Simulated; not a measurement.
# Polymorphs of Cu3Pt

Theory: DFT PBE, scalar-relativistic, plane waves, PAW. Settings: cutoff 420 eV, Γ-centred meshes no coarser than 0.19 Å⁻¹ for metals and 0.3 Å⁻¹ for insulators (2π included), Gaussian smearing.

All energies are static (0 K, no zero-point motion). Larger cells and other orderings weren't all tried, so the list isn't exhaustive. For metals, differences of a few meV/atom aren't resolved. Spin–orbit coupling is left out. No run is spin-polarised.

```tsv
#	started from	space group	atoms	V (Å³/atom)	ΔE (meV/atom)	gap on mesh (eV)
1	database cell	Pm-3m (No. 221)	4	12.9	0	0.00
2	Ni3Sn (D0_19) type	P6_3/mmc (No. 194)	8	13.0	22	0.00
3	BiF3 (D0_3) type	Fm-3m (No. 225)	4	13.0	56	0.00
4	A15 type	Pm-3n (No. 223)	8	13.3	110	0.00
```

The lowest structure: Space group Pm-3m (No. 221), cubic, a = 3.727 Å. Cu is coordinated by 4 Pt at 2.64 Å and 8 Cu at 2.64 Å; Pt is coordinated by 12 Cu at 2.64 Å. Its energy against the elements is -0.14 eV/atom. Energies over the elements count from the lowest elemental structures computed at the same level, with no empirical corrections.

```
Cu Pt
1.0
     3.72707    0.00000    0.00000
     0.00000    3.72707    0.00000
     0.00000    0.00000    3.72707
Cu Pt
3 1
Direct
  0.00000 0.50000 0.50000
  0.50000 0.00000 0.50000
  0.50000 0.50000 0.00000
  0.00000 0.00000 0.00000
```

The second: Space group P6_3/mmc (No. 194), hexagonal, a = 5.279 Å, c = 4.295 Å. Cu is coordinated by 8 Cu at 2.60–2.68 Å and 4 Pt at 2.64–2.65 Å; Pt is coordinated by 12 Cu at 2.64–2.65 Å.

Cost: 9 of the runs behind this took 4.2 s to 5.6 min of wall time each (median 30 s), on 1 to 4 threads of various AMD EPYC and Arm Neoverse processors (where recorded). Launch command of the longest: `dft run input.yaml --threads 1 --pin off --max-ram 2560MiB --backend cpu --events-out ev --progress --plain --runs-dir out`. Some hosts were shared, so the times are rough. The program was a development build.
